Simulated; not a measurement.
BP (F-43m) from a database of computed structures (r2SCAN geometry), in the program:

```cif
data_structure
_symmetry_space_group_name_H-M 'F-43m'
_symmetry_Int_Tables_number 216
_cell_length_a 4.5366
_cell_length_b 4.5366
_cell_length_c 4.5366
_cell_angle_alpha 90.000
_cell_angle_beta 90.000
_cell_angle_gamma 90.000
_cell_volume 93.37
loop_
_atom_site_label
_atom_site_type_symbol
_atom_site_symmetry_multiplicity
_atom_site_Wyckoff_symbol
_atom_site_fract_x
_atom_site_fract_y
_atom_site_fract_z
_atom_site_occupancy
B1 B 4 a 0.00000 0.00000 0.00000 1
P1 P 4 d 0.25000 0.25000 0.75000 1
```

G0W0@PBE with 172 empty bands, a screening cutoff of 220 eV and a 6×6×6 mesh (PAW, contour deformation) gives 2.036 eV over the mesh points, from a PBE gap of 1.331 eV; it sums over 176 bands with 169 plane waves in the screening and a wave cutoff of 420 eV. G0W0 values are finite-basis, finite-mesh values. The values are computed, spin-unpolarised, and not measurements.

Question: Another run gave a Kohn-Sham gap of 1.337 eV and a G0W0 gap of 2.031 eV, summing over 176 bands with 169 plane waves in the screening and a wave cutoff of 1116 eV. What was changed?

Answer: Potentials of the kind norm-conserving. The wave cutoff gives it away.

Question: Another run gave a Kohn-Sham gap of 1.331 eV and a G0W0 gap of 2.060 eV, summing over 321 bands with 283 plane waves in the screening and a wave cutoff of 420 eV. What was changed?

Answer: Empty bands 317, screening cutoff 300 eV. The counts of bands and plane waves show it.

Question: Estimate the gap with mesh 10×10×10, empty bands 37, screening cutoff 80 eV.

Answer: 1.776 eV (-0.260 eV), from a Kohn-Sham gap of 1.242 eV.

Question: Estimate the gap with starting point HSE06.

Answer: 2.341 eV (+0.305 eV), from a Kohn-Sham gap of 2.063 eV.

Cost: 5 timed runs behind this (inputs of 2 atoms) took 6.8 s to 2.2 min of wall time each (median 13 s), on one NVIDIA H100 GPU, with 4 threads of AMD EPYC 7R13 (Zen 3). The hosts were shared, and the program was a development build.
